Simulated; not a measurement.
LuN: band structure with HSE03

The system is LuN.

```
CELL_PARAMETERS angstrom
0.00000 2.38300 2.38300
2.38300 0.00000 2.38300
2.38300 2.38300 0.00000
ATOMIC_POSITIONS crystal
Lu 0.00000 0.00000 0.00000
N 0.50000 0.50000 0.50000
```

| Item | Value |
| --- | --- |
| Program | unnamed code |
| Task | band structure |
| Functional | HSE03 |
| Potentials or basis | built-in PAW |
| Cutoff | 420 eV (not typed: the program's choice for these potentials) |
| k mesh | 5 × 5 × 5 |
| Occupations | fermi-dirac, width 0.05 eV |
| Spin | no spin polarisation |
| Path | [["G", "X", "W", "K", "G", "L", "U", "W", "L", "K"], ["U", "X"]] |
| Points for each segment of the path | 4 |

The pressure is -0.6 GPa, the band gap on the k mesh is 0.96 eV, indirect (least direct gap 1.73 eV) and the band gap along the path is 0.73 eV, indirect (least direct gap 1.46 eV).

Levels at the corners of the path, in eV from the valence-band top:
```
point  band 11  band 12  band 13  band 14  band 15  band 16  band 17  band 18  band 19  band 20
    Γ    -5.39    -5.39     0.00     0.00     0.00     4.25     4.25     4.25     4.42     6.55
    X    -5.44    -5.43    -2.57    -0.73    -0.73     0.73     8.70     8.85    10.19    10.19
    W    -5.43    -5.39    -2.82    -2.37    -2.37     5.27     5.27     9.44    10.21    10.21
    K    -5.43    -5.42    -3.02    -2.55    -1.76     3.37     7.99     9.09     9.85    10.88
    Γ    -5.39    -5.39     0.00     0.00     0.00     4.25     4.25     4.25     4.42     6.55
    L    -5.41    -5.39    -5.37    -2.85    -2.85     7.28     7.60     8.25     8.25    12.80
    U    -5.43    -5.42    -3.02    -2.55    -1.76     3.37     7.99     9.09     9.85    10.88
    W    -5.43    -5.39    -2.82    -2.37    -2.37     5.27     5.27     9.44    10.21    10.21
    L    -5.41    -5.39    -5.37    -2.85    -2.85     7.28     7.60     8.25     8.25    12.80
    K    -5.43    -5.42    -3.02    -2.55    -1.76     3.37     7.99     9.09     9.85    10.88
    U    -5.43    -5.42    -3.02    -2.55    -1.76     3.37     7.99     9.09     9.85    10.88
    X    -5.44    -5.43    -2.57    -0.73    -0.73     0.73     8.70     8.85    10.19    10.19
```

Run time: 42 s on 1 × NVIDIA H100 80GB HBM3 with 2 threads of AMD EPYC 7R13 Processor (Zen 3) (shared host), peak memory 1.7 GiB.

Caveat: the k mesh is coarse (spacing up to 0.46 Å⁻¹), so the values aren't converged, least of all with exact exchange; the k mesh misses the band edges, so the gap on the mesh is wider than the one along the path; the pressure holds a Pulay correction of +0.3 GPa for the finite cutoff; spin-orbit coupling is left out, which moves the levels of the heavy elements; the PAW data sets come from PBE, with cores solved anew for the run's functional, which leaves a small shift of forces and pressure; the thresholds are loose for stress.
